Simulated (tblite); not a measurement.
Settings test, tblite on SnSeS

Simulated with tblite 0.8.0. This is a test of settings. The cell began as a database structure and was relaxed with r2SCAN+rVV10 in plane waves (unnamed code). It may be hypothetical. All runs are without spin polarisation.

The symmetry is P3m1 (No. 156, trigonal); a = 3.744 Å, c = 6.097 Å in the conventional setting, 24.67 Å³ an atom. Sn is surrounded by 3 S at 2.60 Å and 3 Se at 2.68 Å; Se is surrounded by 3 Sn at 2.68 Å; S is surrounded by 3 Sn at 2.60 Å.

The base run uses GFN1-xTB on a cluster of 54 atoms.

```python
import json
from ase import Atoms
from ase.build import make_supercell
from ase.units import Bohr, GPa, Hartree
from tblite.interface import Calculator

atoms = Atoms(['Sn', 'Se', 'S'],
              cell=[[3.74356297, 0.0, 0.0], [-1.87178149, 3.24202064, 0.0], [0.0, 0.0, 6.09683522]],
              scaled_positions=[[0.333333333, 0.666666667, 0.007832693], [0.0, 0.0, 0.746717194], [0.666666667, 0.333333333, 0.245451112]],
              pbc=True)
cluster = make_supercell(atoms, [[3, 0, 0], [0, 3, 0], [0, 0, 2]])
calc = Calculator('GFN1-xTB', cluster.numbers, cluster.positions / Bohr, lattice=cluster.cell[:] / Bohr, periodic=cluster.pbc)
calc.set('temperature', 0.02 / Hartree)
calc.set('max-iter', 150)
res = calc.singlepoint()
levels = res.get('orbital-energies') * Hartree
nv = round(res.get('orbital-occupations').sum() / 2)
cells = len(cluster) // len(atoms)
out = {'energy_per_cell': res.get('energy') * Hartree / cells, 'homo': levels[nv - 1], 'lumo': levels[nv],
       'stress': (-res.get('virial') * Hartree / cluster.get_volume() / GPa).tolist(), 'charges': res.get('charges')[:len(atoms)].tolist(), 'electrons': 2 * nv / cells}
json.dump(out, open('results.json', 'w'))
for key, value in out.items():
    print(key, value)
```

Command: `python run.py`. It took 2.4 s on 1 thread of Arm Neoverse V2, on a shared host, peak memory 0.13 GiB.

It converged with a gap of 1.28 eV and a pressure of -5.97 GPa (positive in compression). xTB was fitted to molecules, so gaps, charges and pressures of solids can be far off.

Each further run moved one setting: temperature (electronic temperature in eV); method (Hamiltonian); accuracy (scale of the thresholds); cluster (size of the cluster in conventional cells). Changes are from the base run, which isn't itself converged in every setting; energies of another Hamiltonian, functional, basis or charge aren't compared, and those at a high electronic temperature are mostly its entropy term.

```csv
setting,how it ended,gap change (eV),energy change (meV/atom),pressure change (GPa),time (s)
temperature = 0.1,converged,0.00,-0.1,0.01,2.2
method = IPEA1-xTB,converged,0.28,–,3.43,3.2
accuracy = 0.01,converged,0.00,0.0,0.00,2.3
temperature = 2.0 (poor on purpose),converged,-0.04,-2825.5,16.11,2.3
cluster = 1x1x1 (poor on purpose),converged,0.23,3522.0,40.74,0.58
cluster = 4x4x3,converged,-0.35,-53.2,-0.95,13
```

temperature = 0.1 changes nothing that matters here. accuracy = 0.01 changes nothing that matters here.

No spin-orbit coupling is included; it can move band edges with weight on the heavy atoms by tenths of an eV.
